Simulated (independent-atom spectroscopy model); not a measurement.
**Photoelectron survey of Tl₂SnAs₂S₆**

Material: Tl₂SnAs₂S₆, density 5.217 g/cm³ (from a cell in the Crystallography Open Database). Simulated survey. Each area is atoms × Dirac-Hartree-Slater cross section × dipole angular factor (unpolarised light) × TPP-2M mean free path, with flat transmission and tabulated elemental binding energies, so there are no chemical shifts. The TPP-2M gap parameter is set to 0, which shortens the paths if the solid is an insulator. At this photon energy non-dipole terms are ignored and TPP-2M is extrapolated. Listed are full shells bound by more than 14 eV, with kinetic energy above 150 eV and area above 1 % of the strongest (a doublet is listed only if both partners pass the cuts on binding and kinetic energy, and then whole if its stronger partner passes 1 %); Auger lines and the 2s levels of N, O and F are left out, and shallow levels are bands in real solids.

Input settings:

```yaml
task: "xps"
elements: ["Tl", "Sn", "As", "S"]
counts: [2, 1, 2, 6]
density: 5.217   # g/cm^3
photon_energy: 2984.3   # eV
source_analyser_angle: 90   # deg
valence_electrons: 56
tpp_gap_parameter: 0.0   # eV
```

Conditions: photon energy 2984.3 eV, 90° between source and analyser.

```
binding energy (eV)  assignment  relative intensity
               23.9    Sn 4d5/2                 1.9
               24.9    Sn 4d3/2                 1.4
               41.7       As 3d                 2.6
               73.5    Tl 5p3/2                 7.6
               83.6       Sn 4p                 6.4
               94.6    Tl 5p1/2                 3.7
              117.8    Tl 4f7/2                20.2
              122.2    Tl 4f5/2                16.2
              136.0       Tl 5s                 3.4
              137.1       Sn 4s                 2.3
              141.2    As 3p3/2                 8.8
              146.2    As 3p1/2                 4.7
              162.5     S 2p3/2                 5.6
              163.6     S 2p1/2                 2.9
              204.7       As 3s                 7.1
              230.9        S 2s                17.4
              385.0    Tl 4d5/2                52.5
              405.7    Tl 4d3/2                37.5
              484.9    Sn 3d5/2                13.7
              493.2    Sn 3d3/2                 9.7
              609.5    Tl 4p3/2                34.7
              714.6    Sn 3p3/2                19.3
              720.5    Tl 4p1/2                14.9
              756.5    Sn 3p1/2                10.0
              846.2       Tl 4s                11.9
              884.7       Sn 3s                 8.5
             1323.6    As 2p3/2                49.9
             1359.1    As 2p1/2                25.9
             1527.0       As 2s                25.3
             2389.0    Tl 3d5/2               100.0
             2472.0        S 1s                80.8
             2485.0    Tl 3d3/2                60.5
```

Question: How do the shares of the listed intensity compare with the atomic fractions?

Answer: Tl: 54.4 % of the intensity, 18.2 % of the atoms; As: 18.6 % of the intensity, 18.2 % of the atoms; S: 16.0 % of the intensity, 54.5 % of the atoms; Sn: 11.0 % of the intensity, 9.1 % of the atoms. Subshell cross sections and mean free paths differ from peak to peak.
